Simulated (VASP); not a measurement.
A run of VASP 6.6.1 is set up as follows.

Contents of INCAR:

```
SYSTEM = ZnCuSnS4
PREC = Normal ; ENCUT = 450
EDIFF = 1E-6 ; ISMEAR = 1
SIGMA = 0.1 ; LREAL = Auto
LASPH = .True. ; NELM = 80
ALGO = Normal ; ISIF = 2
LWAVE = .False. ; LCHARG = .False.
GGA = PE ; IBRION = 2
NSW = 70 ; EDIFFG = -0.025
ICORELEVEL = 1 ; ISYM = 0
KPAR = 2
```

The input KPOINTS:

```
Automatic mesh
0
Gamma
  6 6 6
  0 0 0
```

Contents of POSCAR:

```
ZnCuSnS4
1.0
    0.0000000000     -5.4739640000      0.0000000000
   -5.4739640000      0.0000000000      0.0000000000
    2.7369820000      2.7369820000     -5.4646820000
Zn Cu Sn S
1 1 1 4
Direct
    0.7500000000      0.2500000000      0.5000000000
    0.2500000000      0.7500000000      0.5000000000
    0.5000000000      0.5000000000      0.0000000000
    0.6287320000      0.1051070000      0.7414250000
    0.8948930000      0.8873070000      0.2585750000
    0.1126930000      0.6363180000      0.7414250000
    0.3636820000      0.3712680000      0.2585750000
```

Potentials or basis: VASP PAW PBE potentials, release 64 (Zn, Cu, Sn_d, S).

Command:

```bash
$ cat potpaw_PBE.64/Zn/POTCAR potpaw_PBE.64/Cu/POTCAR potpaw_PBE.64/Sn_d/POTCAR potpaw_PBE.64/S/POTCAR > POTCAR
$ mpirun -np 2 vasp_std > vasp.out
```

Q: Predict the energy gained by relaxing.

A: 0.9 meV/atom.

Q: Estimate the band gap on the k mesh.

A: None (metal or under the smearing width).

Forces in eV/Å, atoms in the order of the input:
```
Zn  -0.002  0.002  0.004
Cu  -0.002  0.000  0.003
Sn   0.011 -0.010 -0.002
S   -0.013  0.006 -0.002
S    0.005  0.012 -0.008
S    0.003  0.008  0.015
S   -0.002 -0.019 -0.009
```

Caveat: the run has no spin polarisation. With open d or f shells a metallic result of PBE can be an artefact of self-interaction; +U or a hybrid may open a gap.

The PBE relaxation behind this (7 atoms in its input) took 13 min (wall time) on 2 MPI ranks of AMD EPYC 7R13 (Zen 3). The host was shared with other jobs.
